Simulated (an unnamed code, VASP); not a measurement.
# Cross-check of InAs between VASP and the unnamed code, part 3 of 3

One calculation is typed for both programs; each brings its own data sets. How far apart do they land? The structure shown is the end of the unnamed-code relaxation below.

VASP 6.6.1 and the unnamed code.

So far: The structure; the unnamed code: relaxation, r2SCAN; VASP: single point, r2SCAN.

## 3. VASP: single point, r2SCAN (continued)

Level of this step: r2SCAN; plane waves and PAW (As, In_d) (VASP).

Numbers of over 12 decimals in the logs are rounded to 6 here.

Parts of OUTCAR (step 3):

```text
ion  position               nearest neighbor table
   1  0.750  0.750  0.750-   2 2.64   2 2.64   2 2.64   2 2.64
   2  1.000  1.000  1.000-   1 2.64   1 2.64   1 2.64   1 2.64

  LATTYP: Found a body centered tetragonal cell.
 ALAT       =     4.3832783432
 C/A-ratio  =     1.3378293438

 Subroutine GETGRP returns: Found  8 space group operations
 (whereof  2 operations were pure point group operations)

The static configuration has the point symmetry C_1h.
 The point group associated with its full space group is D_2d.

   k-points           NKPTS =   1728   k-points in BZ     NKDIM =   1728   number of bands    NBANDS=     15

   dimension x,y,z NGX =    36 NGY =   36 NGZ =   36
   dimension x,y,z NGXF=    72 NGYF=   72 NGZF=   72

   ENCUT  =  550.0 eV  40.42 Ry    6.36 a.u.   8.16  8.16  8.38*2*pi/ulx,y,z

   NELECT =      18.0000    total number of electrons

 k-points in reciprocal lattice and weights: Points of the shifted mesh
   0.04166667  0.04166667  0.04166667       0.001
   0.04166667  0.04166667  0.12500000       0.001
   0.04166667  0.04166667  0.20833333       0.001
   0.04166667  0.04166667  0.29166667       0.001
   0.04166667  0.04166667  0.37500000       0.001
   0.04166667  0.04166667  0.45833333       0.001
   0.04166667  0.04166667  0.54166667       0.001
   0.04166667  0.04166667  0.62500000       0.001
   0.04166667  0.04166667  0.70833333       0.001
[...]
0.95833333  0.95833333  0.87500000       0.001
   0.95833333  0.95833333  0.95833333       0.001

 average (electrostatic) potential at core
       1 -54.3173       2-102.3742

 E-fermi :   4.4205

 k-point     1 :       0.0417    0.0417    0.0417
  band No.  band energies     occupation
    ...
      5     -10.5889      2.00000
      6      -8.0671      2.00000
      7       3.5360      2.00000
      8       3.9710      2.00000
      9       4.1461      2.00000
     10       4.6948      0.00000
     11       8.2832      0.00000
     12       8.4364      0.00000
     13       8.4377      0.00000
     14      12.1982      0.00000
    ...

 k-point     2 :       0.0417    0.0417    0.1250
  band No.  band energies     occupation
    ...
      5     -10.5894      2.00000
      6      -7.9723      2.00000
      7       2.5975      2.00000
      8       3.9116      2.00000
      9       3.9521      2.00000
     10       5.3478      0.00000
     11       8.3764      0.00000
     12       8.5193      0.00000
     13       8.6687      0.00000
     14      12.7265      0.00000
    ...

 k-point     3 :       0.0417    0.0417    0.2083
  band No.  band energies     occupation
    ...
      5     -10.5889      2.00000
      6      -7.7411      2.00000
      7       1.3960      2.00000
      8       3.6518      2.00000
      9       3.6924      2.00000
     10       5.7554      0.00000
     11       8.7459      0.00000
     12       8.7672      0.00000
     13       9.0972      0.00000
     14      12.5836      0.00000
    ...

  Total        0.0132214      0.0132214      0.6627199      0.0000000      0.0000000      0.0000000
  in kB        0.3760285      0.3760285     18.8483241      0.0000000      0.0000000      0.0000000
  external PRESSURE =       6.5334603 kB  Pullay stress =       0.0000000 kB

  energy-cutoff  :      550.00
  volume of cell :       56.33
      direct lattice vectors                 reciprocal lattice vectors
     0.000000000  3.099445840  2.932039195    -0.161319160  0.161319160  0.170529780
     3.099445840  0.000000000  2.932039195     0.161319160 -0.161319160  0.170529780
     3.099445840  3.099445840  0.000000000     0.161319160  0.161319160 -0.170529780

 POSITION                                       TOTAL-FORCE (eV/Angst)
 -----------------------------------------------------------------------------------
      4.64913      4.64913      4.39804         0.000000      0.000000      0.000000
      6.19885      6.19885      5.86406        -0.000000     -0.000000     -0.000000
 -----------------------------------------------------------------------------------
    total drift:                               -0.000000     -0.000000      0.000000

  FREE ENERGIE OF THE ION-ELECTRON SYSTEM (eV)
  ---------------------------------------------------
  free  energy   TOTEN  =       -38.0486624949 eV

  energy  without entropy=      -38.0486624949  energy(sigma->0) =      -38.04866249

 total charge
# of ion       s       p       d       tot
------------------------------------------
    1        1.214   1.603   0.022   2.839
    2        0.835   0.742   9.889  11.466
--------------------------------------------------
tot          2.049   2.346   9.911  14.306

[... 3 further parts left out ...]
```

The run ends at a pressure of 0.65 GPa.

## 4. Side by side

Known differences besides the potentials themselves: VASP keeps PBE cores, the unnamed code makes them for the functional; the data sets hold 28 valence electrons in the unnamed code (on its PAW soft_1 files) and 18 in VASP; the cutoff is 500 eV in the unnamed code and 550 eV in VASP; the unnamed code's pressure holds a Pulay correction, VASP's none. Total energies have different zeros and are not compared.

Both answers:

| quantity | unnamed code | VASP | difference |
| --- | --- | --- | --- |
| pressure (GPa) | 0.61 | 0.65 | -0.04 |
| gap on the k mesh (eV) | 0.548 | 0.549 | -0.001 |

A gap on the mesh is an upper bound, since the band edges may lie between its points.

## 5. Results

```
difference in gap on the k mesh (single point, r2SCAN) : -6.9e-4 eV
```

**Reading.** The difference in gap on the k mesh is -6.9e-4 eV (single point, r2SCAN), within the 0.08 eV picked in this series as the mark of a large difference. The data sets hold unlike numbers of valence electrons (28 in the unnamed code and 18 in VASP), so part of the differences may come from the potentials. Such differences can come from data sets, numerical settings and the points named under the comparisons, not from the functional's error against experiment.

Run times and hardware (r2SCAN, InAs, 2 atoms, k-mesh 12×12×12), on shared hosts:

| program | run | cutoff | hardware | wall time |
| --- | --- | --- | --- | --- |
| VASP | SCF | 550 eV | 2 MPI ranks of Intel Xeon Platinum 8488C (Sapphire Rapids) | not given |
| unnamed code | cell relaxation | 500 eV | 4 threads of AMD EPYC 9B45 (Zen 5) | 31 s |

[Lines on the potential files, build, host, timing and source positions are cut from VASP's logs without a mark.]

[Logs are printed without paths, hosts, clocks, repeated set-up lines and the standing remarks that a program may print on its own settings, such as how far it seeks lower states.]

[Hosts, paths, dates, database ids (printed as entryN), source tags and the programs' standing remarks are cut or masked in the printed files.]

[VASP runs that did not converge can be left out without a line of their own.]
